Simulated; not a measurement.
NMR crystallography of Cs2S with oxygen replacing S: given against relaxed positions

Start: a supercell of Cs2S (space group Pnma) built from a COD entry, with all atoms left at the host's positions.

Space group Cm (No. 8); a = 17.1420, b = 10.7660, c = 13.4652 Å, β = 129.53°.

```
site  Wyckoff  site symmetry       x       y       z
 Cs1       2a              m  0.0248  0.0000  0.8252
 Cs2       2a              m  0.0248  0.5000  0.8252
 Cs3       4b              1  0.5504  0.2500  0.3252
 Cs5       2a              m  0.6996  0.0000  0.6748
 Cs6       2a              m  0.6996  0.5000  0.6748
 Cs7       4b              1  0.2252  0.2500  0.1748
 Cs9       2a              m  0.2628  0.5000  0.4257
Cs10       2a              m  0.7628  0.5000  0.4257
Cs11       4b              1  0.9130  0.2500  0.9257
Cs13       2a              m  0.8371  0.5000  0.0743
Cs14       2a              m  0.3370  0.5000  0.0743
Cs15       4b              1  0.4873  0.2500  0.5743
   O       2a              m  0.0531  0.5000  0.1121
 S18       2a              m  0.5531  0.5000  0.1121
 S19       4b              1  0.8091  0.2500  0.6121
 S21       2a              m  0.4409  0.0000  0.3879
 S22       2a              m  0.4410  0.5000  0.3879
 S23       4b              1  0.6970  0.2500  0.8879
```

One atom of each set is listed; the run and its k-mesh use a cell of 24 atoms with edges of 11.70, 13.47, 10.12 Å.

Computed with an electronic-structure code: DFT, PBE, plane waves and PAW, scalar-relativistic, 420 eV cutoff, Γ-centred 2×2×2 k-points, Fermi–Dirac smearing 0.01 eV.

The largest force at the start is 0.47 eV/Å. Relaxing the ions at fixed cell moves them by 0.771 Å at most (atom 17, O) and 0.283 Å rms.

| site | moved (Å) | first shell before | first shell after | V_zz before (10²¹ V/m²) | η before |
| --- | --- | --- | --- | --- | --- |
| Cs1 | 0.094 | 5 S at 3.57–3.96 Å; also 6 Cs at 4.01–4.28 Å | 5 S at 3.56–4.09 Å; also 9 Cs at 4.00–4.55 Å | 4.19 | 0.71 |
| Cs2 | 0.309 | 1 O at 3.57 Å, 4 S at 3.67–3.96 Å; also 6 Cs at 4.01–4.28 Å | 1 O at 2.75 Å, 2 S at 3.71 Å; also 3 Cs at 3.77–3.98 Å | 5.40 | 0.56 |
| Cs3 | 0.315 | 4 S at 3.57–3.96 Å; also 1 O at 3.96 Å, 6 Cs at 4.01–4.28 Å | 4 S at 3.41–3.90 Å; also 6 Cs at 3.96–4.33 Å | 3.93 | 0.80 |
| Cs6 | 0.098 | 5 S at 3.57–3.96 Å; also 6 Cs at 4.01–4.28 Å | 5 S at 3.69–3.91 Å; also 8 Cs at 4.00–4.37 Å | 4.11 | 0.71 |
| Cs7 | 0.300 | 4 S at 3.57–3.96 Å, 1 O at 3.67 Å; also 6 Cs at 4.01–4.28 Å | 4 S at 3.41–3.99 Å; also 8 Cs at 3.98–4.36 Å | 3.66 | 0.87 |
| Cs9 | 0.525 | 1 O at 3.38 Å, 3 S at 3.40–3.41 Å | 3 S at 3.47–3.57 Å | -5.17 | 0.44 |
| Cs10 | 0.178 | 4 S at 3.38–3.41 Å | 4 S at 3.40–3.49 Å; also 2 Cs at 3.88 Å | -6.09 | 0.22 |
| Cs11 | 0.163 | 3 S at 3.38–3.41 Å, 1 O at 3.41 Å | 1 O at 2.88 Å, 3 S at 3.50–3.56 Å; also 2 Cs at 3.71–3.77 Å | -6.18 | 0.10 |
| Cs13 | 0.483 | 3 S at 3.38–3.41 Å, 1 O at 3.40 Å | 1 O at 2.86 Å, 3 S at 3.43–3.48 Å; also 2 Cs at 3.71 Å | -6.67 | 0.55 |
| Cs14 | 0.111 | 4 S at 3.38–3.41 Å | 4 S at 3.41–3.51 Å | -6.10 | 0.22 |
| Cs15 | 0.137 | 4 S at 3.38–3.41 Å | 4 S at 3.40–3.54 Å; also 1 Cs at 3.88 Å | -6.10 | 0.22 |
| O | 0.771 | 9 Cs at 3.38–3.96 Å | 4 Cs at 2.75–2.88 Å | 0.63 | 0.74 |
| S18 | 0.157 | 9 Cs at 3.38–3.96 Å | 9 Cs at 3.40–3.90 Å | -0.91 | 0.88 |
| S19 | 0.189 | 9 Cs at 3.38–3.96 Å | 9 Cs at 3.40–4.28 Å | -0.93 | 0.79 |
| S21 | 0.159 | 9 Cs at 3.38–3.96 Å | 9 Cs at 3.43–3.76 Å | -0.97 | 0.78 |
| S22 | 0.129 | 9 Cs at 3.38–3.96 Å | 9 Cs at 3.45–3.99 Å | -0.92 | 0.77 |

Task: How do the gradients change?

Result: 

| site | V_zz after | η after | change of V_zz |
| --- | --- | --- | --- |
| Cs1 | 4.58 | 0.13 | +0.39 |
| Cs2 | -8.06 | 0.80 | -13.46 |
| Cs3 | 6.66 | 0.43 | – |
| Cs6 | 5.49 | 0.55 | +1.38 |
| Cs7 | 4.87 | 0.82 | – |
| Cs9 | -5.77 | 0.71 | -0.60 |
| Cs10 | 5.28 | 0.83 | – |
| Cs11 | 7.64 | 0.58 | – |
| Cs13 | 7.83 | 0.63 | – |
| Cs14 | 3.71 | 0.69 | – |
| Cs15 | -5.28 | 0.87 | +0.82 |
| O | 3.24 | 0.45 | – |
| S18 | -1.35 | 0.15 | -0.44 |
| S19 | -1.16 | 0.43 | -0.23 |
| S21 | -0.56 | 0.27 | +0.41 |
| S22 | 1.51 | 0.44 | – |

The largest change of V_zz along a kept axis is on Cs2, from 5.40 to -8.06. In per cent, |V_zz| changes by -13 to +33 on Cs, -42 to +50 on S (all sites that start above 0.5, bar those whose gradient vanishes or changes sign or whose main axis turns by over 40°). Where |V_zz| stays above 0.1 and the axes keep their order, η moves most on S18, from 0.88 to 0.15. On Cs15, Cs2, Cs9, Cs1, S19 V_xx and V_yy change places (or their axes turn by over 50°), so the two values of η hide a larger change. V_zz changes sign on Cs2 (axis turned by 35°). On Cs13, Cs11, Cs14, Cs10, Cs3, Cs7, S22, O and 1 more site (not all in the table) the largest principal value lies along another axis in the second run, so the two V_zz can't be compared directly. The table leaves out 2 of the 18 sites, with |V_zz| up to 4.82; their tensors move by 1.51 at most along any direction. The statements above cover all sites. The host's own positions weren't relaxed first, so part of the change far from the defect can be the host's relaxation.

The defect repeats with the cell of 24 atoms, so it feels its images: sites between two images don't show the values beside a lone defect, and zeros or small values of η there can come from the images' arrangement. Cs and S carry a gradient in the pure host already, so the values there aren't the defect's effect alone. Without spin–orbit coupling (the program notes it for Cs) the gradients can shift by some per cent, and by up to a factor of two, as the program warns.
Before: The neighbours have not yet relaxed around the defect (largest force 0.47 eV/Å), so a real crystal will differ.
After: The relaxation keeps the site symmetry m of the start, so the impurity can move only within its mirror plane; a start off the site could end lower.

Of two timed runs behind this (inputs of 24 atoms), the shorter needed 87 s of wall time and the longer 8.1 min, on one thread of Arm Neoverse V1. Launch command: `dft run input.yaml --threads 1 --pin off --max-ram 3072MiB --backend cpu --events-out ev --progress --plain --runs-dir out`. The machines were shared, and the program was a development build.
